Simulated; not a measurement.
## Y3SbO7: 123Sb NMR of the central transition

Cell: a computed structure from the Materials Project (it need not be an observed phase).

```
Y Sb O
1.0
     3.70981   -5.24857    0.00000
     3.70981    5.24857    0.00000
     0.00000    0.00000    7.45749
Y Sb O
6 2 14
Direct
  0.50000 0.50000 0.00000
  0.50000 0.50000 0.50000
  0.99986 0.46880 0.75000
  0.00014 0.53120 0.25000
  0.53120 0.00014 0.75000
  0.46880 0.99986 0.25000
  0.00000 0.00000 0.00000
  0.00000 0.00000 0.50000
  0.63739 0.36261 0.75000
  0.36261 0.63739 0.25000
  0.36997 0.63003 0.75000
  0.63003 0.36997 0.25000
  0.93197 0.06803 0.75000
  0.06803 0.93197 0.25000
  0.07173 0.32063 0.03001
  0.92827 0.67937 0.53001
  0.67937 0.92827 0.46999
  0.32063 0.07173 0.96999
  0.92827 0.67937 0.96999
  0.07173 0.32063 0.46999
  0.32063 0.07173 0.53001
  0.67937 0.92827 0.03001
```

Atom numbers follow the list; atoms alike are taken as one site, whose name carries the number of the first.

The numbers come from a DFT calculation (r2SCAN, plane waves and PAW, scalar-relativistic, 500 eV cutoff, Γ-centred 4×4×3 k-points, Fermi–Dirac smearing 0.02 eV).

123Sb has I = 7/2 and Q = -692.0 mb (Pyykkö 2018); at 14.1 T its Larmor frequency is ν₀ = 78.3 MHz (from the bare nuclear moment; shielding lowers the observed one by a per cent or two). Only the quadrupole interaction is simulated: positions count from each site's isotropic chemical shift, and shift anisotropy, dipolar and J coupling are left out.

Question: Simulate the second-order pattern (static powder, Gaussian broadening 200 kHz) of site Sb (6 O at 1.97–2.00 Å).

Answer: The calculation gives C_Q = -222 MHz and η = 0.32, so ν_Q = 15.8 MHz and the centre of gravity lies at -21160 ppm (-1657 kHz).

offset (kHz), height and a bar:
```
  -7716.6          0 
  -7327.6          1 
  -6938.5         33 ##########
  -6549.4         44 #############
  -6160.4         46 ##############
  -5771.3         49 ###############
  -5382.3         52 ################
  -4993.2         56 #################
  -4604.2         61 ##################
  -4215.1         69 #####################
  -3826.1         89 ###########################
  -3437.0         90 ###########################
  -3047.9         70 #####################
  -2658.9         63 ###################
  -2269.8         59 ##################
  -1880.8         56 #################
  -1491.7         55 ################
  -1102.7         54 ################
   -713.6         53 ################
   -324.5         53 ################
     64.5         50 ###############
    453.6         43 #############
    842.6         46 ##############
   1231.7         50 ###############
   1620.7         57 #################
   2009.8         73 ######################
   2398.8        100 ##############################
   2787.9         57 #################
   3177.0         46 ##############
   3566.0         32 ##########
   3955.1          1 
   4344.1          0
```

With ν_Q/ν₀ up to 0.20, terms beyond second order are no longer negligible.

Without spin–orbit coupling (the program notes it for Sb) the gradients can shift by some per cent, and by up to a factor of two, as the program warns. With these PAW files V_zz is typically within 2 to 3 % of all-electron values, but misses above 10 % occur on Sb.

Timing: the run behind this (22 atoms in its input) needed 50 s of wall time on one thread of AMD EPYC 9R14 (Zen 4). Command: `dft run input.yaml --threads 1 --pin off --max-ram 2560MiB --backend cpu --events-out ev --progress --plain --runs-dir out`. The host was shared with other jobs. The program was a development build.
